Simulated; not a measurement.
Does Li2SnF6 in P-3m1 form from LiF and SnF4?

Plane-wave DFT with scalar-relativistic PAW potentials, cutoff 420 eV, Γ-centred meshes chosen by cell and gap, Gaussian smearing with energies taken to zero width. Every cell was relaxed (cell and atoms) in a run of its own, within the symmetry of its start. Functional: PBEsol.

The ternary relaxed to P-3m1, 9 atoms in the computed cell, a = 5.913 Å, c = 5.704 Å; sites (symmetry × multiplicity) Li 3m. × 2, Sn -3m. × 1, F .m. × 6.

Total energies hold large constants for each element; a whole number of eV per atom of each element is taken off below, which cancels in a balanced reaction.

| compound | lowest structure computed | structures tried | V (Å³/atom) | gap on mesh (eV) | E (eV per formula unit, common shift removed) |
| --- | --- | --- | --- | --- | --- |
| Li2SnF6 | P-3m1 | 1 | 19.19 | 5.72 | -21.7532 |
| LiF | Fm-3m | 2 | 8.05 | 9.05 | -5.5567 |
| SnF4 | I4/mmm | 1 | 13.75 | 3.29 | -10.2275 |

Task: Balance the reaction and work out its energy at 0 K.

Result: The balance is 2 LiF + SnF4 → Li2SnF6. ΔE = -0.412 eV per formula unit, -46 meV/atom, and the volume changes by 71.1 %. The ternary lies below these binaries, so it can form from them; whether it is stable also hangs on other ternaries and on other oxidation states, which this balance leaves out. Against the elements it is bound by 2.68 eV/atom, 58 times the size of this reaction energy: most of the binding is already in the binaries, and stability is decided by the small rest. A lower form of a binary that wasn't tried would raise the value, and a lower form of the ternary would lower it.

Each cell of Li2SnF6, SnF4 holds layers, and where no dispersion correction was added their binding is poorly described.

Run times: 6 timed runs behind this took 1.4 to 65 s of wall time each (median 14 s), on 1 to 4 threads of Arm Neoverse V1 or Intel Xeon Platinum 8488C (Sapphire Rapids), where recorded. Launch command of the longest: `dft run input.yaml --threads 1 --pin off --max-ram 2560MiB --backend cpu --events-out ev --progress --plain --runs-dir out`. Some hosts were shared, so the times are rough. The program was a development build.
